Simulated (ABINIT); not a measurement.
The system is LuSb.

```xyz
2
Lattice="0.0000 3.0393 3.0393 3.0393 0.0000 3.0393 3.0393 3.0393 0.0000" Properties=species:S:1:pos:R:3 pbc="T T T"
Lu    0.0000    0.0000    0.0000
Sb    3.0393    3.0393    3.0393
```

The cell is a database's computed one.

Base run:

| Quantity | Value |
| --- | --- |
| Program | ABINIT 10.8.3 (patched build) |
| Functional | PW91 |
| Potentials or basis | JTH PAW PBE v2.0 |
| Cutoff | 626 eV |
| k mesh | 8 × 8 × 8 |
| Occupations | fermi-dirac, width 0.05 eV |
| Spin | no spin polarisation |

Its results: band gap on the k mesh none (metal or under the smearing width); pressure 0.0 GPa.

Problem. After a change of settings the same cell gave: band gap on the k mesh none (metal or under the smearing width); pressure 2.1 GPa. Which change was it?
A. functional from PW91 to HCTH407
B. functional from PW91 to LDA; potentials or basis from JTH PAW PBE v2.0 to JTH PAW LDA v2.0
C. functional from PW91 to WC
D. functional from PW91 to PBEsol; k mesh from 8 × 8 × 8 to 6 × 6 × 6

Solution. A.

Caveats: the PAW data sets were made with another functional, which shifts forces and pressure a little; spin-orbit coupling is left out, which moves the levels of the heavy elements.

Runs at the PBE level aren't shown here.

Time and hardware: 8 timed runs behind this (inputs of 2 atoms) needed 77 s to 6.4 min of wall time each (median 4.9 min), on one thread of Arm Neoverse V1. For example: PBEsol single point (2 runs), 77 s to 4.2 min each; WC band structure, 4.8 min; PW91 band structure, 5.2 min; HCTH407 band structure, 6.4 min. Each time covers all that its run computed. The hosts were shared with other jobs, which can slow a run.
